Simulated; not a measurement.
Crystal: SiRu.

```
Ru Si
1.0
     2.91612    0.00000    0.00000
     0.00000    2.91612    0.00000
     0.00000    0.00000    2.91612
Ru Si
1 1
Direct
  0.00000 0.00000 0.00000
  0.50000 0.50000 0.50000
```

The cell comes from a database or a generator and needn't be the stable form of this composition.

Base run:

| Item | Value |
| --- | --- |
| Program | unnamed code |
| Functional | PBEsol |
| Potentials or basis | all-electron LAPW, non-relativistic |
| Cutoff | 250 eV |
| Density cutoff | 1001 eV |
| Basis error allowed | 0.001 eV/atom |
| k mesh | 9 × 9 × 9 |
| Occupations | fermi-dirac, width 0.05 eV |
| Spin | no spin polarisation |

Its results: pressure 3.1 GPa.

Question: After a change of settings the same cell gave: pressure -1.4 GPa. Which change was it?
A. potentials or basis from all-electron LAPW, non-relativistic to all-electron LAPW, scalar-relativistic; hubbard terms from none to Ru d U = 6 eV
B. potentials or basis from all-electron LAPW, non-relativistic to all-electron PAW datasets made for the crystal
C. functional from PBEsol to LDA; potentials or basis from all-electron LAPW, non-relativistic to all-electron LAPW, scalar-relativistic
D. potentials or basis from all-electron LAPW, non-relativistic to all-electron LAPW, scalar-relativistic; k mesh from 9 × 9 × 9 to 7 × 7 × 7

Answer: B.

Caveats: relativity is left out, which matters for the heavier elements (some runs).

Not every run made on this cell is shown here.

Timing: 11 timed runs behind this (inputs of 2 atoms) took 3.7 to 12 s of wall time each (median 7.6 s), on 1 to 2 threads of various Arm Neoverse and Intel Xeon processors. Of these: PBEsol band structure (4 runs), 3.7 to 12 s each on one thread; PBEsol single point, 5.8 s on 2 threads; LDA band structure, 7.6 s on one thread. This isn't a like-for-like benchmark. The hosts were shared with other jobs. The program was a development build.
